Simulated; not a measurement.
## FeSi2: what a set of calculations says

Plane-wave DFT with scalar-relativistic PAW potentials. The crystal relaxes under PBE to P4/mmm with a = 2.703 Å, c = 5.139 Å, 12.51 Å³/atom. Collinear spin; the largest site moment is 0.00 μB.

```yaml
crystal:
  lattice:
    - [2.70284, 0.00000, 0.00000]
    - [0.00000, 2.70284, 0.00000]
    - [0.00000, 0.00000, 5.13874]
  atoms:
    - { symbol: Fe, position: [0.00000, 0.00000, 0.00000] }
    - { symbol: Si, position: [0.50000, 0.50000, 0.27240] }
    - { symbol: Si, position: [0.50000, 0.50000, 0.72760] }
```

Each line comes from a run of its own, at the level named and at that level's relaxed cell.

- Compression. PBEsol: B0 = 196 GPa, B' = 4.5.
- Surfaces. PBE: (001) Si 2.06 J/m², work function 5.47 eV.
- Under pressure. PBEsol: at 90 GPa the volume is 76.9 % of its rest value, relaxed within the start's symmetry (group found there: P4/mmm).

All values are for 0 K without zero-point motion.

Timing: 19 of the runs behind this (inputs of 3 to 9 atoms) took 2.8 s to 2.5 min of wall time each (median 67 s), on one thread of Intel Xeon at 2.5 GHz (Skylake/Cascade Lake), where recorded. Some hosts were shared, so the times are rough. The program was a development build.
